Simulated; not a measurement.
The cell comes from COD entry 1523837, which wasn't checked; take it as a given geometry.

An input for GaIr and the output that it gave: DFT, PBE, all-electron LAPW, scalar-relativistic.

Command: `dft run input.yaml --threads 1 --pin off --max-ram 2048MiB --backend cpu --events-out ev --progress --plain --runs-dir out` The run took about 37 s on 1 thread of a shared machine.

```yaml
crystal:
  lattice:
    - [3.004, 0.0, 0.0]
    - [0.0, 3.004, 0.0]
    - [0.0, 0.0, 3.004]
  atoms:
    - { symbol: Ga, position: [0.0, 0.0, 0.0] }
    - { symbol: Ir, position: [0.5, 0.5, 0.5] }
kpoints:
  mp_grid: { grid: [12, 12, 12] }
  band_path:
    path:
      - [0.0, 0.0, 0.0]
      - [0.0, 0.5, 0.0]
      - [0.5, 0.5, 0.0]
      - [0.0, 0.0, 0.0]
      - [0.5, 0.5, 0.5]
      - [0.0, 0.5, 0.0]
      - [0.5, 0.5, 0.5]
      - [0.5, 0.5, 0.0]
    npoints: 8
scf:
  occupations: { method: fermi_dirac, width: 0.05 }
hamiltonian:
  xc: pbe
  pseudopotentials: { kind: all_electron, lapw: { basis_error: 0.00025 } }
output:
  forces: true
  stress: true
  eigenvalues: true
  fatbands: true
  populations: true
  dos: { projected: true, de: 0.2, e_range: [-14, 8] }
```

What the program printed:

```
Ga: projections on atomic orbitals take those of the free atom 1s2 2s2 2p6 3s2 3p6 3d10 4s2 4p1, of charge +0.00 (hamiltonian.pseudopotentials.projection_atoms)
Ir: projections on atomic orbitals take those of the free atom 1s2 2s2 2p6 3s2 3p6 3d10 4s2 4p6 4d10 4f14 5s2 5p6 5d7 6s2, of charge +0.00 (hamiltonian.pseudopotentials.projection_atoms)
LAPW: plane waves up to 9.478 Å⁻¹, error target 2.5e-4 eV per atom; small_component_spin mean_spin; Ga in spheres of 1.269 Å, 21 of its electrons in bands, Dirac shells []; Ir in spheres of 1.332 Å, 47 of its electrons in bands, Dirac shells []
Engine: dft
Pseudopotentials: kind: all_electron
Pseudopotential: Ga, LAPW, valence charge 21, Koelling and Harmon's equation, gaussian nucleus
Pseudopotential: Ir, LAPW, valence charge 47, Koelling and Harmon's equation, gaussian nucleus
Functional definition: PBE
  parameter kappa = 0.804
  parameter beta = 0.06672455060314922
  exchange = pbe_x(kappa = kappa, mu = beta*pi^2/3)
  correlation = pbe_c(beta = beta)
Crystal: 2 atoms, lattice volume = 27.108 Å³
Basis set: ecut = 342.2325502216416 eV, 389 PW (Γ), exchange–correlation at level 2
Bands: 41, of which v1, the nominal top of the filled ones, is band 34 counted from 1 (33 counted from 0)
Symmetry: 48 space group operations
Space group: Pm-3m (ITA 221), of the structure as read, at distance tolerance 3.0e-5 Å
k-points: 84 of 1728
Non-local potential: Ga, projectors of the file, none
Non-local potential: Ir, projectors of the file, none
Initial density: superposition of atomic densities (chi_scale 0.1, normalization cell, long waves kept (reshape's long-wave potential 0.00 eV rms))
Initial wavefunctions: plane waves of lowest kinetic energy (no species holds an atomic orbital)
Functional: x = pbe(κ = 0.804, μ = 0.2195149727645171), c = pbe(β = 0.06672455060314922)
iter 1 solved again at ethr=5.74e-4 eV; its pass at ethr=1.00e-1 eV (dr2=3.90e-1 eV) is discarded
SCF iter   1: F=—  HF=-537926.764906 eV  |F-HF|=—  |Δ(HF+E_count)|=         —  Δρ=3.09e-2  dr2=3.90e-1  ethr=5.74e-4  ⟨swp⟩=2.6  Hψ=21116  notcnv=0
preconditioner: auto → Kerker (q_TF=auto, 3.180 Å⁻¹)  [metal: Δε(μ)=0.022 eV  Ē_g=17.488 eV  σ=0.050 eV  W_gap=0.11  n_scr=18 (ndim 8)  ℏωp=33.5 eV  f_vac=0.000  D(μ)=0.72/eV (n_scr^D=6)]
SCF iter   2: F=—  HF=-537926.547749 eV  |F-HF|=—  |Δ(HF+E_count)|=   2.17e-1  Δρ=1.41e-2  dr2=5.90e-2  ethr=5.74e-4  ⟨swp⟩=2.0  Hψ=10250  notcnv=0
SCF iter   3: F=—  HF=-537926.522203 eV  |F-HF|=—  |Δ(HF+E_count)|=   2.55e-2  Δρ=1.29e-2  dr2=7.38e-2  ethr=8.67e-5  ⟨swp⟩=2.0  Hψ=9950  notcnv=0
SCF iter   4: F=—  HF=-537926.499016 eV  |F-HF|=—  |Δ(HF+E_count)|=   2.32e-2  Δρ=4.92e-3  dr2=9.04e-3  ethr=8.67e-5  ⟨swp⟩=2.0  Hψ=9939  notcnv=0
SCF iter   5: F=—  HF=-537926.502563 eV  |F-HF|=—  |Δ(HF+E_count)|=         —  Δρ=3.38e-3  dr2=6.05e-3  ethr=1.33e-5  ⟨swp⟩=2.0  Hψ=9944  notcnv=0
the basis was enlarged: its passes take 590.4 KiB over the memory plan, 1 of 1 planned eigensolver slots
iter 6 solved again at ethr=8.64e-7 eV; its pass at ethr=8.89e-6 eV (dr2=5.88e-4 eV) is discarded
SCF iter   6: F=—  HF=-537926.498664 eV  |F-HF|=—  |Δ(HF+E_count)|=   3.90e-3  Δρ=1.16e-3  dr2=5.88e-4  ethr=8.64e-7  ⟨swp⟩=2.0  Hψ=17032  notcnv=0
SCF iter   7: F=—  HF=-537926.498560 eV  |F-HF|=—  |Δ(HF+E_count)|=   1.03e-4  Δρ=5.18e-4  dr2=6.57e-5  ethr=8.64e-7  ⟨swp⟩=2.0  Hψ=9944  notcnv=0
SCF iter   8: F=—  HF=-537926.498556 eV  |F-HF|=—  |Δ(HF+E_count)|=   4.45e-6  Δρ=1.33e-4  dr2=2.60e-6  ethr=9.65e-8  ⟨swp⟩=2.0  Hψ=9944  notcnv=0
SCF iter   9: F=—  HF=-537926.498557 eV  |F-HF|=—  |Δ(HF+E_count)|=   9.53e-7  Δρ=3.39e-5  dr2=3.10e-7  ethr=3.83e-9  ⟨swp⟩=2.0  Hψ=9946  notcnv=0
SCF iter  10: F=-537926.498557 eV  HF=-537926.498557 eV  |F-HF|=3.56e-8  |Δ(HF+E_count)|=   4.54e-9  Δρ=1.31e-5  dr2=5.09e-8  ethr=4.56e-10  ⟨swp⟩=2.0  Hψ=9944  notcnv=0
SCF 1 converged in 10 iterations: F = -537926.498557 eV  dr2 = 5.09e-8
NSCF: frozen V_eff on 57 k-points
SCF converged after 10 iterations
Free energy (F): -537926.498557 eV
Harris-Foulkes:  -537926.498557 eV  (|F-HF|=3.56e-8)
Internal energy: -537926.493670 eV  (E = F + TS)
E sigma→0 (E₀):  -537926.496114 eV
Entropy (-TS):   -0.004887 eV (-2.443 meV/atom)
Fermi energy:    25.845392 eV
--- Per-component energies (eV) ---
  E_band       = -6390.082608
  E_kinetic    = 602770.834281
  E_xc         = -11538.697668
  E_electrostatic = -1129158.630283  (all electrons and nuclei)
  E_smearing   = -0.004887  (= −TS)
  E_closure    = 0.000000  (closes the sum)
  E_atoms      = -537913.687769  (free atoms, spherical and without spin; not in F)
  Σ components = -537926.498557   (vs F -537926.498557, Δ=0.00e0)
  Basis errors (estimates in eV, not in F): energy 6.6e-5 per atom: plane waves 5.7e-5 (3.0e-5 summed), levels above the bands 8.1e-117, relativity 1.2e-8, radial functions 8.4e-6, core shells 6.5e-9; eigenvalues (radial functions only) 5.9e-7; not estimated: angular momenta, meshes, grids; target (lapw.basis_error) 2.5e-4; muffin-tin radii Ga 1.269 Å, Ir 1.332 Å
--- Forces (eV/Å), atoms counted from 1 ---
  atom   1  Ga    -0.00000000    -0.00000000     0.00000000
  atom   2  Ir    -0.00000000    -0.00000000     0.00000000
  max |Σ_I F_I| component: 8.71e-30 eV/Å
--- Stress (GPa, compression-positive) ---
       12.948880       0.000000      -0.000000
        0.000000      12.948880       0.000000
       -0.000000       0.000000      12.948880
  P = ⅓ Tr σ = 12.9489 GPa (129.489 kbar)
--- Band table (eV; the first three rows and the last of 84) ---
  k-point 0: bands = ["-464.9168", "-464.9168", "-464.9168", "-259.4407", "-259.4407", "-259.3953", "-259.3953", "-259.3953", "-118.4815", "-69.2180", "-69.2180", "-69.2180", "-66.7580", "-31.1063", "-31.1063", "-31.1063", "-31.0819", "-31.0819", "-31.0819", "-31.0502", "-23.6327", "-23.6327", "-23.6327", "10.1340", "10.1340", "10.4012", "10.4012", "10.4012", "12.7663", "20.5317", "20.5317", "24.3132", "24.3132", "24.3132", "29.6158", "29.6158", "29.6158", "35.3143", "38.3541", "38.3541", "43.5116"]
  k-point 1: bands = ["-464.9168", "-464.9168", "-464.9168", "-259.4407", "-259.4407", "-259.3953", "-259.3953", "-259.3953", "-118.4815", "-69.2181", "-69.2180", "-69.2180", "-66.7576", "-31.1064", "-31.1063", "-31.1063", "-31.0819", "-31.0819", "-31.0819", "-31.0502", "-23.6431", "-23.6319", "-23.6319", "10.1387", "10.1511", "10.3979", "10.3979", "10.4034", "12.9076", "20.5525", "20.5692", "24.0843", "24.0843", "24.3163", "28.8685", "29.9828", "29.9828", "35.8648", "37.9065", "38.8483", "43.5965"]
  k-point 2: bands = ["-464.9168", "-464.9168", "-464.9168", "-259.4407", "-259.4407", "-259.3953", "-259.3953", "-259.3953", "-118.4815", "-69.2185", "-69.2179", "-69.2179", "-66.7566", "-31.1067", "-31.1062", "-31.1062", "-31.0820", "-31.0818", "-31.0818", "-31.0503", "-23.6714", "-23.6297", "-23.6297", "10.1516", "10.1972", "10.3886", "10.3886", "10.4093", "13.3253", "20.6072", "20.6105", "23.5591", "23.5591", "24.3249", "27.4697", "30.9248", "30.9248", "36.4856", "36.9378", "40.5650", "43.5160"]
  k-point 83: bands = ["-464.9168", "-464.9168", "-464.9168", "-259.4407", "-259.4407", "-259.3953", "-259.3953", "-259.3953", "-118.4813", "-69.2195", "-69.2195", "-69.2195", "-66.7422", "-31.1075", "-31.1075", "-31.1075", "-31.0811", "-31.0811", "-31.0811", "-31.0507", "-23.7535", "-23.7535", "-23.7535", "10.2474", "10.2474", "10.2474", "10.5638", "10.5638", "18.9884", "18.9884", "18.9884", "24.1342", "25.7343", "25.7343", "29.2793", "29.2793", "29.2793", "32.2709", "33.1268", "33.1268", "33.1268"]
--- Löwdin populations: 2 sites ---
  site symbol       q [e]
     0     Ga     31.2842
     1     Ir     76.6073
  spilling = 0.001005 (of n_electrons = 108.000000)
```
